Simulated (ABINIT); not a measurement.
Crystal: In2Au.

```
Au In
1.0
     0.00000    3.25100    3.25100
     3.25100    0.00000    3.25100
     3.25100    3.25100    0.00000
Au In
1 2
Cartesian
  0.0000 0.0000 0.0000
  4.8765 4.8765 4.8765
  1.6255 1.6255 1.6255
```

Base run:

| Property | Result |
| --- | --- |
| Program | ABINIT 10.8.3 (patched build) |
| Functional | BP86 |
| Potentials or basis | JTH PAW PBE v2.0 |
| Cutoff | 680 eV |
| k mesh | 7 × 7 × 7 |
| Occupations | fermi-dirac, width 0.05 eV |
| Spin | no spin polarisation |

Its results: band gap on the k mesh none (metal or under the smearing width); pressure 6.6 GPa.

Task: The run is repeated on the same cell with these changes: functional from BP86 to SOGGA. What comes out?

Result: Band gap on the k mesh none (metal or under the smearing width); pressure -0.3 GPa.

Caveats: the PAW data sets were made with another functional, which shifts forces and pressure a little; spin-orbit coupling is left out, which moves the levels of the heavy elements.

Wall time of the runs with 3 atoms in the input: SOGGA band structure, 7.4 min; BP86 band structure, 11 min. They ran on one thread of Arm Neoverse V1. Launch command: `abinit run.abi > log 2>&1`. Each time covers all that its run computed. The hosts were shared with other jobs, which can slow a run.
